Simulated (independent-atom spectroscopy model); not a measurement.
Simulated microprobe data: single-scattering Monte Carlo (8000 tracks, Dirac elastic cross sections, Joy-Luo stopping), k-ratios against notional pure-element standards, absorption on the way out, no fluorescence or Coster-Kronig feeding. H to Be give no line.

Question: At 15 keV and take-off angle 52.5° a compound of density 7.96 g/cm³ gives the k-ratios Ni Kα 0.272, Sb Lα 0.238, Te Lα 0.483. It holds only these elements. What is its simplest formula?

Answer: The composition follows by iterating the matrix correction: Ni₂SbTe₂, with mass fractions Ni 23.7 %, Sb 24.6 %, Te 51.6 %. The matrix corrections, mass fraction over k-ratio, are Ni 0.87, Sb 1.03, Te 1.07; the escaping fractions of the generated X-rays are Ni 0.96, Sb 0.92, Te 0.93.

Run: 0.43 s of CPU time on 1 thread of Intel(R) Xeon(R) Processor @ 2.60GHz (shared host), peak memory 0.87 GiB. The time includes the standards where they had not yet been cached.
